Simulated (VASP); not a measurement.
# Al3Ni2 (P-3m1) in VASP: further runs

Runs on Al3Ni2. Level: PBE. Tasks: single point, relaxation of cell and atoms.

Everything below comes from runs of VASP 6.6.1. Logs are shortened: lines on timing, memory, paths and dates and some standing lists are left out, and cuts for length are marked.

### 1 Starting point

Symmetry: P-3m1, No. 164, trigonal system. Conventional cell: a = 3.994 Å, b = 3.994 Å, c = 4.881 Å, α = 90.00°, β = 90.00°, γ = 120.00°. Al (site symmetry -3m) has 6 Ni at 2.41 Å as nearest neighbours. Al (site symmetry 3m) is surrounded by 5 Ni at 2.43 to 2.51 Å and 3 Al at 2.72 Å. Ni (site symmetry 3m) is surrounded by 8 Al at 2.41 to 2.51 Å and 3 Ni at 2.71 Å.

The cell comes from a database or a generator and needn't be the stable form of this composition.

### 2 Single point, PBE

INCAR reads:

```
PREC = Accurate ; ENCUT = 520
EDIFF = 1E-6 ; ISMEAR = 0
SIGMA = 0.1 ; LREAL = F
LASPH = T ; NELM = 100
ALGO = Normal ; ISIF = 2
LWAVE = F ; LCHARG = F
GGA = PE ; NBANDS = 22
```

KPOINTS reads:

```
Automatic mesh
0
Gamma
  6 6 4
```

POSCAR reads:

```
Al3Ni2
1.0
    3.9941960000      0.0000000000      0.0000000000
   -1.9970980000      3.4590750000      0.0000000000
    0.0000000000      0.0000000000      4.8808620000
Al Ni
3 2
Direct
    0.0000000000      0.0000000000      0.0000000000
    0.3333330000      0.6666670000      0.6480830000
    0.6666670000      0.3333330000      0.3519170000
    0.3333330000      0.6666670000      0.1465720000
    0.6666670000      0.3333330000      0.8534280000
```

Potentials or basis: VASP PAW PBE potentials, release 64 (Al, Ni).

On the command line:

```sh
> cat potpaw_PBE.64/Al/POTCAR potpaw_PBE.64/Ni/POTCAR > POTCAR
> mpirun -np 1 vasp_std > vasp.out
```

OUTCAR:

```text
PREC = Accurate
   ENCUT = 520
   EDIFF = 1E-6
   ISMEAR = 0
   LREAL = F
   LASPH = T
   NELM = 100
   ISIF = 2
   GGA = PE

 ion  position               nearest neighbor table
   1  0.000  0.000  0.000-   4 2.41   5 2.41   4 2.41   5 2.41   5 2.41   4 2.41   2 2.88   3 2.88
                             2 2.88   3 2.88   2 2.88   3 2.88
   2  0.333  0.667  0.648-   4 2.43   4 2.45   5 2.51   5 2.51   5 2.51   3 2.72   3 2.72   3 2.72
                             1 2.88   1 2.88   1 2.88
   3  0.667  0.333  0.352-   5 2.43   5 2.45   4 2.51   4 2.51   4 2.51   2 2.72   2 2.72   2 2.72
                             1 2.88   1 2.88   1 2.88
   4  0.333  0.667  0.147-   1 2.41   1 2.41   1 2.41   2 2.43   2 2.45   3 2.51   3 2.51   3 2.51
                             5 2.71   5 2.71   5 2.71
   5  0.667  0.333  0.853-   1 2.41   1 2.41   1 2.41   3 2.43   3 2.45   2 2.51   2 2.51   2 2.51
                             4 2.71   4 2.71   4 2.71

  LATTYP: Found a hexagonal cell.
 ALAT       =     3.9941960000
 C/A-ratio  =     1.2219886055

  Lattice vectors:

 A1 = (   3.9941960000,   0.0000000000,   0.0000000000)
 A2 = (  -1.9970980000,   3.4590750000,   0.0000000000)
 A3 = (   0.0000000000,   0.0000000000,   4.8808620000)

Analysis of symmetry for initial positions (statically):
=====================================================================
 Subroutine PRICEL returns:
 Original cell was already a primitive cell.

 Routine SETGRP: Setting up the symmetry group for a
 hexagonal supercell.

 Subroutine GETGRP returns: Found 12 space group operations
 (whereof 12 operations were pure point group operations)
 out of a pool of 24 trial point group operations.

The static configuration has the point symmetry D_3d.

Analysis of symmetry for dynamics (positions and initial velocities):
=====================================================================
 Subroutine PRICEL returns:
 Original cell was already a primitive cell.

 Routine SETGRP: Setting up the symmetry group for a
 hexagonal supercell.

 Subroutine GETGRP returns: Found 12 space group operations
 (whereof 12 operations were pure point group operations)
 out of a pool of 24 trial point group operations.

The dynamic configuration has the point symmetry D_3d.

 Subroutine INISYM returns: Found 12 space group operations
 (whereof 12 operations are pure point group operations),
 and found     1 'primitive' translations

----------------------------------------------------------------------------------------

                                     Primitive cell

  volume of cell :      67.4351

  direct lattice vectors                    reciprocal lattice vectors
     3.994196000  0.000000000  0.000000000     0.250363277  0.144547314  0.000000000
    -1.997098000  3.459075000  0.000000000     0.000000000  0.289094628  0.000000000
     0.000000000  0.000000000  4.880862000     0.000000000  0.000000000  0.204881843

  length of vectors
     3.994196000  3.994195824  4.880862000     0.289094615  0.289094628  0.204881843

  position of ions in fractional coordinates (direct lattice)
     0.000000000  0.000000000  0.000000000
     0.333333000  0.666667000  0.648083000
     0.666667000  0.333333000  0.351917000
     0.333333000  0.666667000  0.146572000
     0.666667000  0.333333000  0.853428000

  ion indices of the primitive-cell ions
   primitive index   ion index
                 1           1
                 2           2
                 3           3
                 4           4
                 5           5

----------------------------------------------------------------------------------------

 KPOINTS: Automatic mesh

Automatic generation of k-mesh.
 Grid dimensions read from file:
 generate k-points for:    6    6    4

 Generating k-lattice:

  Cartesian coordinates                     Fractional coordinates (reciprocal lattice)
     0.041727213  0.024091219  0.000000000     0.166666667  0.000000000  0.000000000
     0.000000000  0.048182438  0.000000000     0.000000000  0.166666667  0.000000000
     0.000000000  0.000000000  0.051220461     0.000000000  0.000000000  0.250000000

  Length of vectors
     0.048182436  0.048182438  0.051220461

  Shift w.r.t. Gamma in fractional coordinates (k-lattice)
     0.000000000  0.000000000  0.000000000

 Subroutine IBZKPT returns following result:
 ===========================================

 Found     24 irreducible k-points:

 Following reciprocal coordinates:
            Coordinates               Weight
  0.000000  0.000000  0.000000      1.000000
  0.166667  0.000000  0.000000      6.000000
  0.333333  0.000000  0.000000      6.000000
  0.500000  0.000000  0.000000      3.000000
  0.166667  0.166667  0.000000      6.000000
  0.333333  0.166667  0.000000     12.000000
[... 16 lines left out ...]
  0.333333  0.166667  0.500000     12.000000
  0.333333  0.333333  0.500000      2.000000
   k-points           NKPTS =     24   k-points in BZ     NKDIM =     24   number of bands    NBANDS=     22
   number of dos      NEDOS =    301   number of ions     NIONS =      5
   total plane-waves  NPLWV =  32400
   dimension x,y,z NGX =    30 NGY =   30 NGZ =   36
   dimension x,y,z NGXF=    60 NGYF=   60 NGZF=   72
   ions per type =               3   2
   NGX,Y,Z   is equivalent  to a cutoff of  12.49, 12.49, 12.26 a.u.
   NGXF,Y,Z  is equivalent  to a cutoff of  24.97, 24.97, 24.52 a.u.
 SYSTEM =  unknown system
   PREC   = accura    normal or accurate (medium, high low for compatibility)
   ISTART =      0    job   : 0-new  1-cont  2-samecut
   ICHARG =      2    charge: 1-file 2-atom 10-const
   ISPIN  =      1    spin polarized calculation?
   LNONCOLLINEAR =      F non collinear calculations
   LSORBIT =      F    spin-orbit coupling
   LASPH  =      T    aspherical Exc in radial PAW
   ENCUT  =  520.0 eV  38.22 Ry    6.18 a.u.   7.43  7.43  9.08*2*pi/ulx,y,z
   NELM   =    100;   NELMIN=  2; NELMDL= -5     # of ELM steps
   EDIFF  = 0.1E-05   stopping-criterion for ELM
   LREAL  =      F    real-space projection
   EDIFFG = 0.1E-04   stopping-criterion for IOM
   NSW    =      0    number of steps for IOM
   IBRION =     -1    ionic relax: 0-MD 1-quasi-New 2-CG
   NFREE  =      0    steps in history (QN), initial steepest desc. (CG)
   ISIF   =      2    stress and relaxation
   ISYM   =      2    0-nonsym 1-usesym 2-fastsym
   POTIM  = 0.5000    time-step for ionic-motion
   TEBEG  =    0.0;   TEEND  =   0.0 temperature during run
   PSTRESS=    0.0 pullay stress
   NELECT =      29.0000    total number of electrons
   NUPDOWN=      -1.0000    fix difference up-down
   EMIN   =  10.00;   EMAX   =-10.00  energy-range for DOS
   EFERMI =   0.00;   METHOD = LEGACY
   ISMEAR =     0;   SIGMA  =   0.10  broadening in eV -4-tet -1-fermi 0-gaus
   EFERMI_NEDOS =   21; number of points for ismear=-14 and -15
   IALGO  =     38    algorithm
   IMIX   =      4    mixing-type and parameters
     AMIX     =   0.40;   BMIX     =  1.00
     AMIX_MAG =   1.60;   BMIX_MAG =  1.00
  volume/ion in A,a.u.               =      13.49        91.01
  Fermi-wavevector in a.u.,A,eV,Ry     =   1.235698  2.335130 20.775396  1.526949
  Thomas-Fermi vector in A             =   2.370336
   LORBIT       =      0    0 simple, 1 ext, 2 COOP (PROOUT), +10 PAW based schemes
   GGA     = PE    functional components
   LHFCALC =     F    Hartree Fock is set to
   AEXX    =    0.0000 exact exchange contribution
   IVDW    =     0    specifies the selected vdW correction
   LEPSILON=     F    determine dielectric tensor
   LRPA    =     F    only Hartree local field effects (RPA)
 non-spin polarized calculation
 Gauss-broadening in eV      SIGMA  =   0.10
  energy-cutoff  :      520.00
  volume of cell :       67.44
 maximum number of plane-waves:      1842
 NGX is ok and might be reduce to    30
   NGX = 15   NGY = 15   NGZ = 19

 number of electron      28.9999985 magnetization

 Free energy of the ion-electron system (eV)
  ---------------------------------------------------
  ext. energy  EPLUGINS =         0.00000000
  ---------------------------------------------------
  free energy    TOTEN  =       -25.23740966 eV

  energy without entropy =      -25.23227711  energy(sigma->0) =      -25.23484338

 E-fermi :   8.7593     XC(G=0): -11.2530

 val. band max:        8.5770923148   @ k =   0.1667   0.1667   0.5000
 cond. band min:       8.8268481775   @ k =   0.1667   0.1667   0.2500
 fundamental gap:      0.2497558627
 Fermi energy:         8.7593067759

 k-point     1 :       0.0000    0.0000    0.0000
  band No.  band energies     occupation
      1      -1.9603      2.00000
      2       3.3475      2.00000
      3       3.7370      2.00000
      4       5.0479      2.00000
      5       5.0479      2.00000
      6       5.6337      2.00000
[... 14 lines left out ...]
     21      15.5354      0.00000
     22      15.5692      0.00000

 k-point     2 :       0.1667    0.0000    0.0000
  band No.  band energies     occupation
      1      -1.6115      2.00000
      2       3.5479      2.00000
      3       3.8409      2.00000
      4       4.8615      2.00000
      5       5.1827      2.00000
      6       5.4504      2.00000
[... 14 lines left out ...]
     21      14.5880      0.00000
     22      15.2166      0.00000

 k-point     3 :       0.3333    0.0000    0.0000
  band No.  band energies     occupation
      1      -0.5883      2.00000
      2       3.0176      2.00000
      3       3.9146      2.00000
      4       4.6468      2.00000
      5       5.3961      2.00000
      6       5.5381      2.00000
[... 14 lines left out ...]
     21      15.1039      0.00000
     22      15.4267      0.00000
[... 476 lines left out ...]
 k-point    23 :       0.3333    0.1667    0.5000
  band No.  band energies     occupation
      1       1.5386      2.00000
      2       2.1529      2.00000
      3       3.1818      2.00000
      4       3.8211      2.00000
      5       4.5695      2.00000
      6       5.1336      2.00000
[... 14 lines left out ...]
     21      16.1477      0.00000
     22      16.6553      0.00000

 k-point    24 :       0.3333    0.3333    0.5000
  band No.  band energies     occupation
      1       2.7830      2.00000
      2       2.9962      2.00000
      3       2.9962      2.00000
      4       3.4349      2.00000
      5       3.4349      2.00000
      6       4.2188      2.00000
[... 14 lines left out ...]
     21      16.5626      0.00000
     22      17.1555      0.00000

------------------------ aborting loop because EDIFF is reached ----------------------------------------

  FORCE on cell =-STRESS in cart. coord.  units (eV):
  Direction    XX          YY          ZZ          XY          YZ          ZX
  --------------------------------------------------------------------------------------
  -------------------------------------------------------------------------------------
  Total        2.2233452      2.2233450      0.8719644      0.0000000      0.0000000      0.0000000
  in kB       52.8240389     52.8240327     20.7168366      0.0000000      0.0000000      0.0000000
  external PRESSURE =      42.1216360 kB  Pullay stress =       0.0000000 kB

 VOLUME and BASIS-vectors are now :
 -----------------------------------------------------------------------------
  energy-cutoff  :      520.00
  volume of cell :       67.44
      direct lattice vectors                 reciprocal lattice vectors
     3.994196000  0.000000000  0.000000000     0.250363277  0.144547314  0.000000000
    -1.997098000  3.459075000  0.000000000     0.000000000  0.289094628  0.000000000
     0.000000000  0.000000000  4.880862000     0.000000000  0.000000000  0.204881843

 POSITION                                       TOTAL-FORCE (eV/Angst)
 -----------------------------------------------------------------------------------
      0.00000      0.00000      0.00000        -0.000000      0.000000     -0.000000
     -0.00000      2.30605      3.16320         0.000000      0.000000     -0.079571
      1.99710      1.15302      1.71766        -0.000000      0.000000      0.079571
     -0.00000      2.30605      0.71540         0.000000     -0.000000      0.090248
      1.99710      1.15302      4.16546        -0.000000      0.000000     -0.090248
 -----------------------------------------------------------------------------------
    total drift:                               -0.000000      0.000000      0.000000

  FREE ENERGIE OF THE ION-ELECTRON SYSTEM (eV)
  ---------------------------------------------------
  free  energy   TOTEN  =       -25.2374096583 eV

  energy  without entropy=      -25.2322771084  energy(sigma->0) =      -25.23484338
```

It took 21 s on 1 thread of Intel Xeon Platinum 8488C (Sapphire Rapids), shared host; peak memory 0.18 GiB.

Results:

| Property | Result |
| --- | --- |
| Free energy | -25.2374 eV |
| Pressure | 4.2 GPa |
| Largest force | 0.090 eV/Å |
| Band gap on the k mesh | none (metal or under the smearing width) |

Forces on the atoms (eV/Å):
```
Al   0.000  0.000  0.000
Al   0.000  0.000 -0.080
Al   0.000  0.000  0.080
Ni   0.000  0.000  0.090
Ni   0.000  0.000 -0.090
```

Levels at points of the mesh, in eV from the Fermi level:
| k point | band 13 | band 14 | band 15 | band 16 | band 17 | band 18 |
| --- | --- | --- | --- | --- | --- | --- |
| (0.00, 0.00, 0.00) | -1.45 | 1.16 | 1.16 | 3.04 | 3.04 | 4.28 |
| (0.50, 0.00, 0.00) | -1.70 | -1.69 | -1.41 | 1.18 | 1.90 | 2.11 |
| (0.00, 0.00, 0.50) | 2.60 | 2.60 | 2.77 | 2.77 | 3.10 | 4.02 |
| (0.50, 0.00, 0.50) | -1.86 | -1.21 | -0.46 | 1.39 | 2.01 | 3.13 |

Spin polarisation is off, so any magnetic state and its effect on volume and gap are missing.

### 3 Single point, PBE

This run uses another cell than the first one, of 13.89 Å³/atom, 1.030 times its volume.

INCAR reads:

```
  PREC = Accurate
  ENCUT = 520
  EDIFF = 1E-6
  ISMEAR = 0
  SIGMA = 0.1
  LREAL = F
  LASPH = T
  NELM = 100
  ALGO = Fast
  ISIF = 2
  LWAVE = F
  LCHARG = T
  GGA = PE
  LELF = T
  LVHAR = T
  NBANDS = 22
```

KPOINTS reads:

```
regular mesh
0
Gamma
  6 6 4
```

POSCAR reads:

```
Al3Ni2
1.0
    4.0535036466      0.0000000000      0.0000000000
   -2.0267518233      3.5104371323      0.0000000000
    0.0000000000      0.0000000000      4.8817380399
Al Ni
3 2
Direct
    0.0000000000      0.0000000000      0.0000000000
    0.3333333333      0.6666666667      0.6475700062
    0.6666666667      0.3333333333      0.3524299938
    0.3333333333      0.6666666667      0.1466819779
    0.6666666667      0.3333333333      0.8533180221
```

Potentials or basis: VASP PAW PBE potentials, release 64 (Al, Ni).

On the command line:

```sh
> cat potpaw_PBE.64/Al/POTCAR potpaw_PBE.64/Ni/POTCAR > POTCAR
> mpirun -np 1 vasp_std > vasp.out
```

Wall time 27 s (1 thread of Intel Xeon Platinum 8488C (Sapphire Rapids), shared host); peak memory 0.18 GiB.

Results (log left out):

| Quantity | Value |
| --- | --- |
| Free energy | -25.2713 eV |
| Pressure | 0.1 GPa |
| Largest force | 0.014 eV/Å |
| Band gap on the k mesh | none (metal or under the smearing width) |

Forces on the atoms (eV/Å):
```
Al   0.000  0.000  0.000
Al   0.000  0.000 -0.010
Al   0.000  0.000  0.010
Ni   0.000  0.000  0.014
Ni   0.000  0.000 -0.014
```

Stress tensor (GPa, compression positive):
```
 0.12  0.00  0.00
 0.00  0.12  0.00
 0.00  0.00 -0.07
```

Levels at points of the mesh, in eV from the Fermi level:
| k point | band 12 | band 13 | band 14 | band 15 | band 16 | band 17 | band 18 | band 19 |
| --- | --- | --- | --- | --- | --- | --- | --- | --- |
| (0.00, 0.00, 0.00) | -1.75 | -1.40 | 1.06 | 1.06 | 2.89 | 2.89 | 4.00 | 4.30 |
| (0.50, 0.00, 0.00) | -1.92 | -1.63 | -1.63 | -1.34 | 1.17 | 1.83 | 2.03 | 4.53 |
| (0.00, 0.00, 0.50) | -1.85 | 2.49 | 2.49 | 2.69 | 2.69 | 3.17 | 4.00 | 4.05 |
| (0.50, 0.00, 0.50) | -1.83 | -1.79 | -1.17 | -0.46 | 1.34 | 1.89 | 2.92 | 6.29 |

Spin polarisation is off, so any magnetic state and its effect on volume and gap are missing.

### 4 Relaxation of cell and atoms, PBE

INCAR reads:

```
PREC = Accurate
ENCUT = 600
EDIFF = 1E-6
ISMEAR = 0
SIGMA = 0.1
LREAL = F
LASPH = T
NELM = 100
ALGO = Fast
ISIF = 3
LWAVE = F
LCHARG = F
GGA = PE
IBRION = 2
NSW = 60
EDIFFG = -0.04
```

KPOINTS reads:

```
Automatic mesh
0
Gamma
  6 6 4
```

POSCAR reads:

```
Al3Ni2
1.0
    3.9941960000      0.0000000000      0.0000000000
   -1.9970980000      3.4590750000      0.0000000000
    0.0000000000      0.0000000000      4.8808620000
Al Ni
3 2
Direct
    0.0000000000      0.0000000000      0.0000000000
    0.3333330000      0.6666670000      0.6480830000
    0.6666670000      0.3333330000      0.3519170000
    0.3333330000      0.6666670000      0.1465720000
    0.6666670000      0.3333330000      0.8534280000
```

On the command line:

```sh
> cat potpaw_PBE.64/Al/POTCAR potpaw_PBE.64/Ni/POTCAR > POTCAR
> mpirun -np 1 vasp_std > vasp.out
```

Run time: 69 s. Hardware: 1 thread of Intel Xeon Platinum 8488C (Sapphire Rapids), shared host; peak memory 0.21 GiB.

The run converged. Its results:

```
Free energy                            : -25.2705 eV
Relaxed volume                         : 13.89 Å³/atom
Relaxed cell                           : a = 4.053 Å, b = 4.053 Å, c = 4.883 Å, α = 90.00°, β = 90.00°, γ = 120.00°
Space group after relaxing (to 0.05 Å) : P-3m1 (No. 164)
Energy gained by relaxing              : 6.7 meV/atom
Ionic steps                            : 5
Pressure after relaxing                : 0.3 GPa
Largest force after relaxing           : 0.011 eV/Å
Band gap on the k mesh                 : none (metal or under the smearing width)
```

Forces in eV/Å, atoms in the order of the input:
```
Al   0.000  0.000  0.000
Al   0.000  0.000 -0.004
Al   0.000  0.000  0.004
Ni   0.000  0.000 -0.011
Ni   0.000  0.000  0.011
```

Stress tensor (GPa, compression positive):
```
0.35 0.00 0.00
0.00 0.35 0.00
0.00 0.00 0.13
```

Step by step:
```tsv
step	energy change (eV)	largest force (eV/Å)	pressure (GPa)	volume (Å³)
1	0.0000	0.0898	4.17	67.44
2	-0.0214	0.0518	-2.57	70.91
3	-0.0317	0.0053	-0.34	69.62
4	-0.0317	0.0038	-0.18	69.57
5	-0.0334	0.0113	0.28	69.47
```

Final structure:
```yaml
crystal:
  lattice:
    - [4.05322, 0.00000, 0.00000]
    - [-2.02661, 3.51019, 0.00000]
    - [0.00000, 0.00000, 4.88252]
  atoms:
    - { symbol: Al, position: [0.00000, 0.00000, 0.00000] }
    - { symbol: Al, position: [0.33333, 0.66667, 0.64762] }
    - { symbol: Al, position: [0.66667, 0.33333, 0.35238] }
    - { symbol: Ni, position: [0.33333, 0.66667, 0.14712] }
    - { symbol: Ni, position: [0.66667, 0.33333, 0.85288] }
```

Levels at points of the mesh, in eV from the Fermi level:
```csv
k point,band 11,band 12,band 13,band 14,band 15,band 16,band 17,band 18
"(0.00, 0.00, 0.00)",-1.75,-1.75,-1.40,1.06,1.06,2.89,2.89,4.00
"(0.50, 0.00, 0.00)",-2.13,-1.92,-1.64,-1.64,-1.34,1.17,1.84,2.03
"(0.00, 0.00, 0.50)",-1.85,-1.85,2.49,2.49,2.69,2.69,3.17,4.00
"(0.50, 0.00, 0.50)",-1.97,-1.83,-1.79,-1.17,-0.46,1.33,1.89,2.92
```

### 5 Summary

| task | cell | cutoff (eV) | gap on the mesh (eV) | pressure (GPa) | largest force (eV/Å) |
| --- | --- | --- | --- | --- | --- |
| single point | P-3m1, 13.49 Å³/atom | 520 | none | 4.2 | 0.09 |
| single point | P-3m1, 13.89 Å³/atom | 520 | none | 0.1 | 0.01 |
| relaxation of cell and atoms | relaxed | 600 | none | 0.3 | 0.01 |

Alike in all rows: level PBE; potentials or basis VASP PAW PBE potentials, release 64 (Al, Ni); no spin polarisation; k mesh 6 × 6 × 4; smearing gaussian 0.1 eV.

Absolute energies hang on the potentials; compare differences alone.
